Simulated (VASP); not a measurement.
# Al2Ru (I4/mmm) in VASP: notebook, part 4 of 8

VASP 6.6.1. Earlier steps stand in the parts before.

## 42. Equation of state, PBE, 13.30 Å³/atom

File INCAR:

```
SYSTEM = Al2Ru
ADDGRID  = .FALSE.      
ALGO     = Normal         ! electronic algorithm
EDIFF    = 1E-6           ! SCF threshold, eV
ENCUT    = 450            ! plane-wave cutoff, eV
GGA      = PE             ! functional
ISIF     = 2              ! what is computed and relaxed
ISMEAR   = 1              ! smearing method
LASPH    = .TRUE.         ! aspherical terms in the spheres
LCHARG   = .FALSE.        ! write CHGCAR
LREAL    = .FALSE.        ! projectors in reciprocal space
LWAVE    = .FALSE.        ! write WAVECAR
NELM     = 100            ! most SCF steps
PREC     = Accurate       ! precision mode
SIGMA    = 0.02           ! smearing width, eV
```

File KPOINTS:

```
k-points
0
G
  5 5 5
  0 0 0
```

File POSCAR:

```
Al2Ru
1.0
   -1.5446587077      1.5446587077      4.1791581733
    1.5446587077     -1.5446587077      4.1791581733
    1.5446587077      1.5446587077     -4.1791581733
Ru Al
1 2
Direct
    0.0000000000      0.0000000000      0.0000000000
    0.3407978100      0.3407978100      0.0000000000
    0.6592021900      0.6592021900      0.0000000000
```

Potentials or basis: VASP PAW PBE potentials, release 64 (Ru_pv, Al).

Launch:

```
$ cat potpaw_PBE.64/Ru_pv/POTCAR potpaw_PBE.64/Al/POTCAR > POTCAR
$ mpirun -np 1 vasp_std > vasp.out
```

Run time: 9.4 s. Hardware: 1 thread of Intel Xeon 6975P-C (Granite Rapids), shared host; peak memory 0.19 GiB.

The run converged, but some of its settings lie outside the range that counts as converged, so its numbers aren't taken as properties of the crystal.

What came out:

```
Free energy            : -18.6569 eV
Pressure               : 10.1 GPa
Largest force          : 0.141 eV/Å
Band gap on the k mesh : 0.05 eV, indirect (least direct gap 1.09 eV)
```

Caveat: the k mesh is coarse (spacing up to 0.58 Å⁻¹), so the values aren't converged; an odd mesh through Γ misses points on the zone boundary, where band edges often lie.

## 43. Equation of state, PBE, 14.12 Å³/atom

INCAR is that of step 42.

KPOINTS is that of step 42.

File POSCAR:

```
Al2Ru
1.0
   -1.5758723438      1.5758723438      4.2636083640
    1.5758723438     -1.5758723438      4.2636083640
    1.5758723438      1.5758723438     -4.2636083640
Ru Al
1 2
Direct
    0.0000000000      0.0000000000      0.0000000000
    0.3407978100      0.3407978100      0.0000000000
    0.6592021900      0.6592021900      0.0000000000
```

Launch:

```
$ cat potpaw_PBE.64/Ru_pv/POTCAR potpaw_PBE.64/Al/POTCAR > POTCAR
$ mpirun -np 1 vasp_std > vasp.out
```

It took 14 s on 1 thread of Intel Xeon 6975P-C (Granite Rapids), shared host; peak memory 0.19 GiB.

These settings aren't checked as converged: the numbers below hold their error.

Results:

```
Free energy            : -18.7208 eV
Pressure               : -1.3 GPa
Largest force          : 0.062 eV/Å
Band gap on the k mesh : 0.03 eV, indirect (least direct gap 1.04 eV)
```

Caveat: the k mesh is coarse (spacing up to 0.56 Å⁻¹), so the values aren't converged; an odd mesh through Γ misses points on the zone boundary, where band edges often lie.

## 44. Equation of state, PBE, 13.30 Å³/atom

INCAR, as its differences from that of step 43:

```diff
@@ -13,3 +13,3 @@
 NELM     = 100            ! most SCF steps
-PREC     = Accurate       ! precision mode
-SIGMA    = 0.02           ! smearing width, eV
+PREC     = Low            ! precision mode
+SIGMA    = 0.1            ! smearing width, eV
```

KPOINTS is that of step 43.

File POSCAR:

```
Al2Ru
1.0
   -1.5446587077      1.5446587077      4.1791581733
    1.5446587077     -1.5446587077      4.1791581733
    1.5446587077      1.5446587077     -4.1791581733
Ru Al
1 2
Direct
    0.0000000000      0.0000000000      0.0000000000
    0.3407978100      0.3407978100      0.0000000000
    0.6592021900      0.6592021900      0.0000000000
```

Launch:

```
$ cat potpaw_PBE.64/Ru_pv/POTCAR potpaw_PBE.64/Al/POTCAR > POTCAR
$ mpirun -np 1 vasp_std > vasp.out
```

It took 3 s on 1 thread of Intel Xeon 6975P-C (Granite Rapids), shared host; peak memory 0.11 GiB.

These settings aren't checked as converged: the numbers below hold their error.

What came out:

```
Free energy            : -18.6578 eV
Pressure               : 10.1 GPa
Largest force          : 0.105 eV/Å
Band gap on the k mesh : 0.08 eV, indirect (least direct gap 1.11 eV)
```

Caveat: the k mesh is coarse (spacing up to 0.58 Å⁻¹), so the values aren't converged; an odd mesh through Γ misses points on the zone boundary, where band edges often lie.

## 45. Equation of state, PBE, 14.12 Å³/atom

INCAR is that of step 44.

KPOINTS is that of step 44.

File POSCAR:

```
Al2Ru
1.0
   -1.5758723438      1.5758723438      4.2636083640
    1.5758723438     -1.5758723438      4.2636083640
    1.5758723438      1.5758723438     -4.2636083640
Ru Al
1 2
Direct
    0.0000000000      0.0000000000      0.0000000000
    0.3407978100      0.3407978100      0.0000000000
    0.6592021900      0.6592021900      0.0000000000
```

Potentials or basis: VASP PAW PBE potentials, release 64 (Ru_pv, Al).

Launch:

```
$ cat potpaw_PBE.64/Ru_pv/POTCAR potpaw_PBE.64/Al/POTCAR > POTCAR
$ mpirun -np 1 vasp_std > vasp.out
```

Run time: 6 s. Hardware: 1 thread of Intel Xeon 6975P-C (Granite Rapids), shared host; peak memory 0.12 GiB.

The run converged, but some of its settings lie outside the range that counts as converged, so its numbers aren't taken as properties of the crystal.

Results:

* Free energy: -18.7215 eV
* Pressure: -1.3 GPa
* Largest force: 0.103 eV/Å
* Band gap on the k mesh: 0.06 eV, indirect (least direct gap 1.07 eV)

Caveat: the k mesh is coarse (spacing up to 0.56 Å⁻¹), so the values aren't converged; an odd mesh through Γ misses points on the zone boundary, where band edges often lie.

## 46. Equation of state, PBE, 13.30 Å³/atom

INCAR, as its differences from that of step 45:

```diff
@@ -13,3 +13,3 @@
 NELM     = 100            ! most SCF steps
-PREC     = Low            ! precision mode
+PREC     = Normal         ! precision mode
 SIGMA    = 0.1            ! smearing width, eV
```

KPOINTS is that of step 45.

File POSCAR:

```
Al2Ru
1.0
   -1.5446587077      1.5446587077      4.1791581733
    1.5446587077     -1.5446587077      4.1791581733
    1.5446587077      1.5446587077     -4.1791581733
Ru Al
1 2
Direct
    0.0000000000      0.0000000000      0.0000000000
    0.3407978100      0.3407978100      0.0000000000
    0.6592021900      0.6592021900      0.0000000000
```

Launch:

```
$ cat potpaw_PBE.64/Ru_pv/POTCAR potpaw_PBE.64/Al/POTCAR > POTCAR
$ mpirun -np 1 vasp_std > vasp.out
```

Wall time 3.7 s (1 thread of Intel Xeon 6975P-C (Granite Rapids), shared host); peak memory 0.13 GiB.

The run converged, but some of its settings lie outside the range that counts as converged, so its numbers aren't taken as properties of the crystal.

Results:

| Item | Value |
| --- | --- |
| Free energy | -18.6570 eV |
| Pressure | 10.1 GPa |
| Largest force | 0.107 eV/Å |
| Band gap on the k mesh | 0.08 eV, indirect (least direct gap 1.11 eV) |

Caveat: the k mesh is coarse (spacing up to 0.58 Å⁻¹), so the values aren't converged; an odd mesh through Γ misses points on the zone boundary, where band edges often lie.

## 47. Equation of state, PBE, 14.12 Å³/atom

INCAR is that of step 46.

KPOINTS is that of step 46.

File POSCAR:

```
Al2Ru
1.0
   -1.5758723438      1.5758723438      4.2636083640
    1.5758723438     -1.5758723438      4.2636083640
    1.5758723438      1.5758723438     -4.2636083640
Ru Al
1 2
Direct
    0.0000000000      0.0000000000      0.0000000000
    0.3407978100      0.3407978100      0.0000000000
    0.6592021900      0.6592021900      0.0000000000
```

Launch:

```
$ cat potpaw_PBE.64/Ru_pv/POTCAR potpaw_PBE.64/Al/POTCAR > POTCAR
$ mpirun -np 1 vasp_std > vasp.out
```

It took 6.4 s on 1 thread of Intel Xeon 6975P-C (Granite Rapids), shared host; peak memory 0.15 GiB.

The run converged, but some of its settings lie outside the range that counts as converged, so its numbers aren't taken as properties of the crystal.

Results:

* Free energy: -18.7214 eV
* Pressure: -1.3 GPa
* Largest force: 0.101 eV/Å
* Band gap on the k mesh: 0.06 eV, indirect (least direct gap 1.07 eV)

Caveat: the k mesh is coarse (spacing up to 0.56 Å⁻¹), so the values aren't converged; an odd mesh through Γ misses points on the zone boundary, where band edges often lie.

## 48. Equation of state, PBE, 13.30 Å³/atom

INCAR, as its differences from that of step 47:

```diff
@@ -10,6 +10,6 @@
 LCHARG   = .FALSE.        ! write CHGCAR
-LREAL    = .FALSE.        ! projectors in reciprocal space
+LREAL    = Auto         
 LWAVE    = .FALSE.        ! write WAVECAR
 NELM     = 100            ! most SCF steps
-PREC     = Normal         ! precision mode
+PREC     = Accurate       ! precision mode
 SIGMA    = 0.1            ! smearing width, eV
```

KPOINTS is that of step 47.

File POSCAR:

```
Al2Ru
1.0
   -1.5446587077      1.5446587077      4.1791581733
    1.5446587077     -1.5446587077      4.1791581733
    1.5446587077      1.5446587077     -4.1791581733
Ru Al
1 2
Direct
    0.0000000000      0.0000000000      0.0000000000
    0.3407978100      0.3407978100      0.0000000000
    0.6592021900      0.6592021900      0.0000000000
```

Potentials or basis: VASP PAW PBE potentials, release 64 (Ru_pv, Al).

Launch:

```
$ cat potpaw_PBE.64/Ru_pv/POTCAR potpaw_PBE.64/Al/POTCAR > POTCAR
$ mpirun -np 1 vasp_std > vasp.out
```

Run time: 19 s. Hardware: 1 thread of Intel Xeon 6975P-C (Granite Rapids), shared host; peak memory 0.21 GiB.

The run converged, but some of its settings lie outside the range that counts as converged, so its numbers aren't taken as properties of the crystal.

Results:

* Free energy: -18.6592 eV
* Pressure: 10.1 GPa
* Largest force: 0.113 eV/Å
* Band gap on the k mesh: 0.08 eV, indirect (least direct gap 1.11 eV)

Caveat: the k mesh is coarse (spacing up to 0.58 Å⁻¹), so the values aren't converged; an odd mesh through Γ misses points on the zone boundary, where band edges often lie.

## 49. Equation of state, PBE, 14.12 Å³/atom

INCAR is that of step 48.

KPOINTS is that of step 48.

File POSCAR:

```
Al2Ru
1.0
   -1.5758723438      1.5758723438      4.2636083640
    1.5758723438     -1.5758723438      4.2636083640
    1.5758723438      1.5758723438     -4.2636083640
Ru Al
1 2
Direct
    0.0000000000      0.0000000000      0.0000000000
    0.3407978100      0.3407978100      0.0000000000
    0.6592021900      0.6592021900      0.0000000000
```

Launch:

```
$ cat potpaw_PBE.64/Ru_pv/POTCAR potpaw_PBE.64/Al/POTCAR > POTCAR
$ mpirun -np 1 vasp_std > vasp.out
```

It took 19 s on 1 thread of Intel Xeon 6975P-C (Granite Rapids), shared host; peak memory 0.2 GiB.

These settings aren't checked as converged: the numbers below hold their error.

What came out:

* Free energy: -18.7237 eV
* Pressure: -1.3 GPa
* Largest force: 0.101 eV/Å
* Band gap on the k mesh: 0.06 eV, indirect (least direct gap 1.07 eV)

Caveat: the k mesh is coarse (spacing up to 0.56 Å⁻¹), so the values aren't converged; an odd mesh through Γ misses points on the zone boundary, where band edges often lie.

## 50. Equation of state, PBE, 13.30 Å³/atom

INCAR, as its differences from that of step 49:

```diff
@@ -3,3 +3,3 @@
 ALGO     = Normal         ! electronic algorithm
-EDIFF    = 1E-6           ! SCF threshold, eV
+EDIFF    = 0.01           ! SCF threshold, eV
 ENCUT    = 450            ! plane-wave cutoff, eV
@@ -10,3 +10,3 @@
 LCHARG   = .FALSE.        ! write CHGCAR
-LREAL    = Auto         
+LREAL    = .FALSE.        ! projectors in reciprocal space
 LWAVE    = .FALSE.        ! write WAVECAR
```

KPOINTS is that of step 49.

File POSCAR:

```
Al2Ru
1.0
   -1.5446587077      1.5446587077      4.1791581733
    1.5446587077     -1.5446587077      4.1791581733
    1.5446587077      1.5446587077     -4.1791581733
Ru Al
1 2
Direct
    0.0000000000      0.0000000000      0.0000000000
    0.3407978100      0.3407978100      0.0000000000
    0.6592021900      0.6592021900      0.0000000000
```

Launch:

```
$ cat potpaw_PBE.64/Ru_pv/POTCAR potpaw_PBE.64/Al/POTCAR > POTCAR
$ mpirun -np 1 vasp_std > vasp.out
```

Wall time 6.7 s (1 thread of Intel Xeon 6975P-C (Granite Rapids), shared host); peak memory 0.19 GiB.

These settings aren't checked as converged: the numbers below hold their error.

Results:

* Free energy: -18.6571 eV
* Pressure: 10.4 GPa
* Largest force: 0.115 eV/Å
* Band gap on the k mesh: 0.08 eV, indirect (least direct gap 1.12 eV)

Caveat: the k mesh is coarse (spacing up to 0.58 Å⁻¹), so the values aren't converged; an odd mesh through Γ misses points on the zone boundary, where band edges often lie.

## 51. Equation of state, PBE, 14.12 Å³/atom

INCAR is that of step 50.

KPOINTS is that of step 50.

File POSCAR:

```
Al2Ru
1.0
   -1.5758723438      1.5758723438      4.2636083640
    1.5758723438     -1.5758723438      4.2636083640
    1.5758723438      1.5758723438     -4.2636083640
Ru Al
1 2
Direct
    0.0000000000      0.0000000000      0.0000000000
    0.3407978100      0.3407978100      0.0000000000
    0.6592021900      0.6592021900      0.0000000000
```

Potentials or basis: VASP PAW PBE potentials, release 64 (Ru_pv, Al).

Launch:

```
$ cat potpaw_PBE.64/Ru_pv/POTCAR potpaw_PBE.64/Al/POTCAR > POTCAR
$ mpirun -np 1 vasp_std > vasp.out
```

Wall time 6.7 s (1 thread of Intel Xeon 6975P-C (Granite Rapids), shared host); peak memory 0.2 GiB.

These settings aren't checked as converged: the numbers below hold their error.

Results:

| Property | Result |
| --- | --- |
| Free energy | -18.7216 eV |
| Pressure | -0.9 GPa |
| Largest force | 0.092 eV/Å |
| Band gap on the k mesh | 0.06 eV, indirect (least direct gap 1.07 eV) |

Caveat: the k mesh is coarse (spacing up to 0.56 Å⁻¹), so the values aren't converged; an odd mesh through Γ misses points on the zone boundary, where band edges often lie.

## 52. Equation of state, PBE, 13.30 Å³/atom

INCAR, as its differences from that of step 51:

```diff
@@ -3,3 +3,3 @@
 ALGO     = Normal         ! electronic algorithm
-EDIFF    = 0.01           ! SCF threshold, eV
+EDIFF    = 0.001          ! SCF threshold, eV
 ENCUT    = 450            ! plane-wave cutoff, eV
```

KPOINTS is that of step 51.

File POSCAR:

```
Al2Ru
1.0
   -1.5446587077      1.5446587077      4.1791581733
    1.5446587077     -1.5446587077      4.1791581733
    1.5446587077      1.5446587077     -4.1791581733
Ru Al
1 2
Direct
    0.0000000000      0.0000000000      0.0000000000
    0.3407978100      0.3407978100      0.0000000000
    0.6592021900      0.6592021900      0.0000000000
```

Launch:

```
$ cat potpaw_PBE.64/Ru_pv/POTCAR potpaw_PBE.64/Al/POTCAR > POTCAR
$ mpirun -np 1 vasp_std > vasp.out
```

It took 7.4 s on 1 thread of Intel Xeon 6975P-C (Granite Rapids), shared host; peak memory 0.2 GiB.

These settings aren't checked as converged: the numbers below hold their error.

Results:

```yaml
Free_energy: -18.6569 eV
Pressure: 9.5 GPa
Largest_force: 0.108 eV/Å
Band_gap_on_the_k_mesh: 0.08 eV, indirect (least direct gap 1.12 eV)
```

Caveat: the k mesh is coarse (spacing up to 0.58 Å⁻¹), so the values aren't converged; an odd mesh through Γ misses points on the zone boundary, where band edges often lie.

## 53. Equation of state, PBE, 14.12 Å³/atom

INCAR is that of step 52.

KPOINTS is that of step 52.

File POSCAR:

```
Al2Ru
1.0
   -1.5758723438      1.5758723438      4.2636083640
    1.5758723438     -1.5758723438      4.2636083640
    1.5758723438      1.5758723438     -4.2636083640
Ru Al
1 2
Direct
    0.0000000000      0.0000000000      0.0000000000
    0.3407978100      0.3407978100      0.0000000000
    0.6592021900      0.6592021900      0.0000000000
```

Launch:

```
$ cat potpaw_PBE.64/Ru_pv/POTCAR potpaw_PBE.64/Al/POTCAR > POTCAR
$ mpirun -np 1 vasp_std > vasp.out
```

It took 8.8 s on 1 thread of Intel Xeon 6975P-C (Granite Rapids), shared host; peak memory 0.19 GiB.

The run converged, but some of its settings lie outside the range that counts as converged, so its numbers aren't taken as properties of the crystal.

What came out:

```
Free energy            : -18.7214 eV
Pressure               : -1.9 GPa
Largest force          : 0.099 eV/Å
Band gap on the k mesh : 0.06 eV, indirect (least direct gap 1.07 eV)
```

Caveat: the k mesh is coarse (spacing up to 0.56 Å⁻¹), so the values aren't converged; an odd mesh through Γ misses points on the zone boundary, where band edges often lie.

## 54. Equation of state, PBE, 13.30 Å³/atom

INCAR, as its differences from that of step 53:

```diff
@@ -3,3 +3,3 @@
 ALGO     = Normal         ! electronic algorithm
-EDIFF    = 0.001          ! SCF threshold, eV
+EDIFF    = 1E-4           ! SCF threshold, eV
 ENCUT    = 450            ! plane-wave cutoff, eV
```

KPOINTS is that of step 53.

File POSCAR:

```
Al2Ru
1.0
   -1.5446587077      1.5446587077      4.1791581733
    1.5446587077     -1.5446587077      4.1791581733
    1.5446587077      1.5446587077     -4.1791581733
Ru Al
1 2
Direct
    0.0000000000      0.0000000000      0.0000000000
    0.3407978100      0.3407978100      0.0000000000
    0.6592021900      0.6592021900      0.0000000000
```

Potentials or basis: VASP PAW PBE potentials, release 64 (Ru_pv, Al).

Launch:

```
$ cat potpaw_PBE.64/Ru_pv/POTCAR potpaw_PBE.64/Al/POTCAR > POTCAR
$ mpirun -np 1 vasp_std > vasp.out
```

Wall time 8.7 s (1 thread of Intel Xeon 6975P-C (Granite Rapids), shared host); peak memory 0.19 GiB.

The run converged, but some of its settings lie outside the range that counts as converged, so its numbers aren't taken as properties of the crystal.

What came out:

- Free energy: -18.6569 eV
- Pressure: 10.2 GPa
- Largest force: 0.105 eV/Å
- Band gap on the k mesh: 0.08 eV, indirect (least direct gap 1.11 eV)

Caveat: the k mesh is coarse (spacing up to 0.58 Å⁻¹), so the values aren't converged; an odd mesh through Γ misses points on the zone boundary, where band edges often lie.

## 55. Equation of state, PBE, 14.12 Å³/atom

INCAR is that of step 54.

KPOINTS is that of step 54.

File POSCAR:

```
Al2Ru
1.0
   -1.5758723438      1.5758723438      4.2636083640
    1.5758723438     -1.5758723438      4.2636083640
    1.5758723438      1.5758723438     -4.2636083640
Ru Al
1 2
Direct
    0.0000000000      0.0000000000      0.0000000000
    0.3407978100      0.3407978100      0.0000000000
    0.6592021900      0.6592021900      0.0000000000
```

Launch:

```
$ cat potpaw_PBE.64/Ru_pv/POTCAR potpaw_PBE.64/Al/POTCAR > POTCAR
$ mpirun -np 1 vasp_std > vasp.out
```

Run time: 7.9 s. Hardware: 1 thread of Intel Xeon 6975P-C (Granite Rapids), shared host; peak memory 0.19 GiB.

These settings aren't checked as converged: the numbers below hold their error.

What came out:

```yaml
Free_energy: -18.7214 eV
Pressure: -1.2 GPa
Largest_force: 0.103 eV/Å
Band_gap_on_the_k_mesh: 0.05 eV, indirect (least direct gap 1.07 eV)
```

Caveat: the k mesh is coarse (spacing up to 0.56 Å⁻¹), so the values aren't converged; an odd mesh through Γ misses points on the zone boundary, where band edges often lie.

## 56. Equation of state, PBE, 13.30 Å³/atom

INCAR, as its differences from that of step 55:

```diff
@@ -3,3 +3,3 @@
 ALGO     = Normal         ! electronic algorithm
-EDIFF    = 1E-4           ! SCF threshold, eV
+EDIFF    = 1E-5           ! SCF threshold, eV
 ENCUT    = 450            ! plane-wave cutoff, eV
```

KPOINTS is that of step 55.

File POSCAR:

```
Al2Ru
1.0
   -1.5446587077      1.5446587077      4.1791581733
    1.5446587077     -1.5446587077      4.1791581733
    1.5446587077      1.5446587077     -4.1791581733
Ru Al
1 2
Direct
    0.0000000000      0.0000000000      0.0000000000
    0.3407978100      0.3407978100      0.0000000000
    0.6592021900      0.6592021900      0.0000000000
```

Launch:

```
$ cat potpaw_PBE.64/Ru_pv/POTCAR potpaw_PBE.64/Al/POTCAR > POTCAR
$ mpirun -np 1 vasp_std > vasp.out
```

It took 8.4 s on 1 thread of Intel Xeon 6975P-C (Granite Rapids), shared host; peak memory 0.2 GiB.

These settings aren't checked as converged: the numbers below hold their error.

Results:

* Free energy: -18.6569 eV
* Pressure: 10.0 GPa
* Largest force: 0.109 eV/Å
* Band gap on the k mesh: 0.08 eV, indirect (least direct gap 1.11 eV)

Caveat: the k mesh is coarse (spacing up to 0.58 Å⁻¹), so the values aren't converged; an odd mesh through Γ misses points on the zone boundary, where band edges often lie.

(Part 4 of 8 ends here.)
